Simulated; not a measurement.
## Cs2ThCl6, settings compared

Run with:

```bash
dft run input.yaml --threads 1 --pin off --max-ram 2560MiB --backend cpu --events-out ev --progress --plain --runs-dir out
```

input.yaml:

```yaml
crystal:
  lattice:
    - [7.660822, 0.0, 0.0]
    - [-3.830411, 6.634469, 0.0]
    - [0.0, 0.0, 6.07513]
  atoms:
    - { symbol: Th, position: [0.0, 0.0, 0.0] }
    - { symbol: Cl, position: [0.178, 0.822, 0.256] }
    - { symbol: Cl, position: [0.178, 0.356, 0.256] }
    - { symbol: Cl, position: [0.644, 0.822, 0.256] }
    - { symbol: Cl, position: [0.822, 0.178, 0.744] }
    - { symbol: Cl, position: [0.356, 0.178, 0.744] }
    - { symbol: Cl, position: [0.822, 0.644, 0.744] }
    - { symbol: Cs, position: [0.3333, 0.6667, 0.75] }
    - { symbol: Cs, position: [0.6667, 0.3333, 0.25] }
  symmetry: { tolerance: 0.0003 }
kpoints:
  mp_grid: { grid: [3, 3, 3], shift: [0, 0, 0] }
magnetization:
  spin_polarized: false
scf:
  occupations: { method: fermi_dirac }
hamiltonian:
  pseudopotentials: { kind: paw }
  xc: pbe
basis:
  ecutwfc: 420
output:
  forces: true
  stress: true
  eigenvalues: true
  write_density: true
  write_potential: true
  elf: true
  volumetric_format: npy
```

Origin of the cell: a database entry, scaled a little.

The smearing width isn't typed, so it takes its default of 0.1 eV.

Output of this run (shortened):

```
SCF iter   1: F=—  HF=-31071.248313 eV  Δρ=6.23e-4  dr2=3.78e-4
SCF iter   2: F=—  HF=-31071.244287 eV  Δρ=3.50e-4  dr2=1.21e-4
SCF iter   3: F=—  HF=-31071.244632 eV  Δρ=1.45e-4  dr2=2.42e-5
SCF iter   4: F=—  HF=-31071.244649 eV  Δρ=2.56e-5  dr2=1.60e-6
SCF iter   5: F=—  HF=-31071.244650 eV  Δρ=1.12e-5  dr2=3.45e-7
SCF iter   6: F=-31071.244650 eV  HF=-31071.244650 eV  Δρ=1.59e-6  dr2=1.41e-8
SCF 1 converged in 6 iterations: F = -31071.244650 eV  dr2 = 1.41e-8
SCF converged after 6 iterations
Free energy (F): -31071.244650 eV
Harris-Foulkes:  -31071.244650 eV  (|F-HF|=1.05e-8)
Internal energy: -31071.244650 eV  (E = F + TS)
E sigma→0 (E₀):  -31071.244650 eV
Entropy (-TS):   -0.000000 eV (-0.000 meV/atom)
Fermi energy:    4.088271 eV
--- Per-component energies (eV) ---
  E_band       = -338.363543
  E_kinetic    = 1469.741854
  E_local      = -2619.262599  (includes V_loc(G=0)·N_el)
  E_nonlocal   = 389.013617
  E_hartree    = 825.757425
  E_xc         = -1378.997339
  E_vxc        = -1160.358976  (∫ρ·V_xc dr)
  E_paw        = -26137.385625  (= ΣΔE_a)
  E_vpaw       = -69.011902  (= ΣTr[D̂ρ^β])
  E_aug_tail   = 0.000539  (compensation charges beyond the density's cutoff)
  E_ewald      = -3620.112522
  E_smearing   = -0.000000  (= −TS)
  Σ components = -31071.244650   (vs F -31071.244650, Δ=0.00e0)
--- Forces (eV/Å), atoms counted from 1 ---
  atom   1  Th    -0.000000     0.000000     0.000000
  atom   2  Cl    -0.925653     0.534426    -0.736507
  atom   3  Cl     0.000000    -1.068852    -0.736507
  atom   4  Cl     0.925653     0.534426    -0.736507
  atom   5  Cl     0.925653    -0.534426     0.736507
  atom   6  Cl    -0.925653    -0.534426     0.736507
  atom   7  Cl     0.000000     1.068852     0.736507
  atom   8  Cs    -0.000000     0.000000    -0.041583
  atom   9  Cs     0.000000    -0.000000     0.041583
  max |Σ_I F_I| component: 4.37e-16 eV/Å
--- Stress (GPa, compression-positive) ---
       -2.226189       0.000000      -0.000000
        0.000000      -2.226189      -0.000000
       -0.000000      -0.000000      -2.189197
  P = ⅓ Tr σ = -2.2139 GPa (-22.139 kbar)
```

The same input was run again with these changes:

1. `accuracy` default → high; `hamiltonian.xc` pbe → revpbe; `kpoints.mp_grid.grid` [3, 3, 3] → [2, 2, 2]
2. `basis.ecutrho_ratio` default → 6
3. `kpoints.mp_grid.grid` [3, 3, 3] → [1, 1, 1]; `scf.n_extra_bands` default → 8
4. `magnetization` { spin_polarized: false } → { spin_polarized: true } (starts: flip); typed moments: none

```tsv
run	end	SCF iterations	P (GPa)	max force component (eV/Å)	moment (μB)	ΔE(σ→0) (meV/atom)
base	converged	6	-2.21	1.069	–	0
1	converged	10	-0.92	1.083	–	–
2	converged	6	-2.21	1.069	–	0.00
3	converged	7	-1.30	1.091	–	93.28
4	converged	12	-2.21	1.069	0.00	0.00
```

Energies are compared only where functional, datasets, charge and starting cell are the same.

Not properties of the system: run 1 (too coarse or loose: `kpoints.mp_grid.grid` = [2, 2, 2]), run 3 (too coarse or loose: `kpoints.mp_grid.grid` = [1, 1, 1]).

Caveats of the base run: no spin-orbit coupling, though heavy elements are present.

Run 1: forces of this functional can be a tenth off on datasets made under PBE.
Run 4: spin is on but no moment was typed.

Time of the base run: 9.3 s on 1 thread of Arm Neoverse V2, on a shared host, peak memory 0.53 GiB, from the program's own first density.
